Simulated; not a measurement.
# LaSb: the effect of functional

Crystal: LaSb.

```
La Sb
1.0
     0.00000    3.24500    3.24500
     3.24500    0.00000    3.24500
     3.24500    3.24500    0.00000
La Sb
1 1
Cartesian
  0.0000 0.0000 0.0000
  3.2450 3.2450 3.2450
```

Alike in all runs:

| Quantity | Value |
| --- | --- |
| Program | unnamed code |
| Task | single point |
| Potentials or basis | all-electron PAW datasets made for the crystal |
| k mesh | 6 × 6 × 6 |
| Occupations | fermi-dirac, width 0.05 eV |
| Spin | no spin polarisation |

```tsv
functional	cutoff	pressure (GPa)
PBEsol	260 eV (chosen from the basis error)	?
HSE06	290 eV (chosen from the basis error)	1.2
PBE0	290 eV (chosen from the basis error)	1.3
```

Problem. What does the run with functional PBEsol give?

Solution. Pressure -0.9 GPa.

Caveats: the k mesh is thin for a metal, which can move the energy by tens of meV per atom.

Wall-clock times with 2 atoms in the input: PBEsol single point, 5.5 s; PBE0 single point, 5.6 min; HSE06 single point, 6.1 min. They ran on 2 threads of AMD EPYC 7R43 (Zen 3). Each time covers all that its run computed. The hosts were shared with other jobs. The program was a development build.
